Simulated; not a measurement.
## CrB4: the effect of Hubbard term

Crystal: CrB4.

```
Cr B
1.0
    -1.43585    2.37410    2.74280
     1.43585   -2.37410    2.74280
     1.43585    2.37410   -2.74280
Cr B
1 4
Direct
  0.00000 0.00000 0.00000
  0.53740 0.34410 0.19330
  0.46260 0.65590 0.80670
  0.84920 0.65590 0.19330
  0.15080 0.34410 0.80670
```

Alike in all runs:

- Program: an electronic-structure code
- Task: density of states
- Functional: r2SCAN
- Potentials or basis: built-in PAW
- Cutoff: 500 eV (not typed: the program's choice for these potentials)
- k mesh: 8 × 8 × 8
- Occupations: fermi-dirac, width 0.05 eV
- Spin: collinear spin, ferromagnetic start
- Starting moments: [3.0, 0.0, 0.0, 0.0, 0.0] μB
- Hubbard projectors: ortho-atomic (the default)
- Double counting: fll (the default)

```csv
Hubbard term,pressure (GPa),moment (μB),largest force (eV/Å)
Cr d U = 3 eV,9.1,1.51,0.73
Cr d U = 4 eV,?,?,?
Cr d U = 5 eV,15.8,1.80,0.89
Cr d U = 6 eV,21.6,2.09,1.07
```

Question: What does the run with Hubbard term Cr d U = 4 eV give?

Answer: Pressure 12.2 GPa; moment 1.65 μB; largest force 0.79 eV/Å.

Worked out: A straight line through the other rows of the pressure, of slope 4.05 GPa per eV, gives 12.8 GPa, against the run's 12.2. A straight line through the other rows of the moment, of slope 0.186 μB per eV, gives 1.68 μB, against the run's 1.65. A straight line through the other rows of the largest force, of slope 0.109 eV/Å per eV, gives 0.82 eV/Å, against the run's 0.79.

Caveats: the magnetic or orbital state may not be the lowest; a cell with one magnetic atom can't hold antiferromagnetic order, which such compounds often take; the PAW data sets come from PBE, with cores solved anew for the run's functional, which leaves a small shift of forces and pressure; the U is typed as a test and isn't derived for this compound; forces of over 1 eV/Å show positions far from the minimum, so gaps and moduli don't describe the material at rest (some runs).

Run times: 4 timed runs behind this (inputs of 5 atoms) took 34 to 62 s of wall time each, on 2 threads of Arm Neoverse V2. Launch command: `dft run input.yaml --threads 2 --pin off --max-ram 5632MiB --backend cpu --events-out ev --progress --plain --runs-dir out`. The hosts were shared, so the times are rough. The program was a development build.
